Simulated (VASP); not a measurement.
# MnNi3: equation of state with PBE

Crystal: MnNi3.

```
CELL_PARAMETERS angstrom
3.59300 0.00000 0.00000
0.00000 3.59300 0.00000
0.00000 0.00000 3.59300
ATOMIC_POSITIONS crystal
Ni 0.50000 0.50000 0.00000
Ni 0.50000 0.00000 0.50000
Ni 0.00000 0.50000 0.50000
Mn 0.00000 0.00000 0.00000
```

- Program: VASP 6.6.1
- Task: equation of state
- Functional: PBE
- Potentials or basis: VASP PAW PBE potentials, release 64 (Ni, Mn_pv)
- Cutoff: 520 eV
- k mesh: 7 × 7 × 7
- Occupations: fermi-dirac, width 0.05 eV
- Spin: collinear spin, ferromagnetic start
- Starting moments: [1.0, 1.0, 1.0, 4.0] μB
- Further INCAR settings: ALGO = Normal; EDIFF = 1e-07; NBANDS = 34

| Quantity | Value |
| --- | --- |
| Equilibrium volume | 11.33 Å³/atom |
| Bulk modulus | 174 GPa |
| Pressure derivative of the bulk modulus | 4.9 |

Energy against volume, from the lowest point:
```
volume (Å³/atom)  energy (meV/atom)
          10.900               9.63
          11.132               1.96
          11.364               0.00
          11.596               3.11
          11.828              10.72
          12.060              22.32
          12.292              37.43
```

All runs of the series together: 8.1 min on 1 thread of Intel(R) Xeon(R) Platinum 8259CL CPU @ 2.50GHz (Skylake/Cascade Lake), with other jobs on the host.
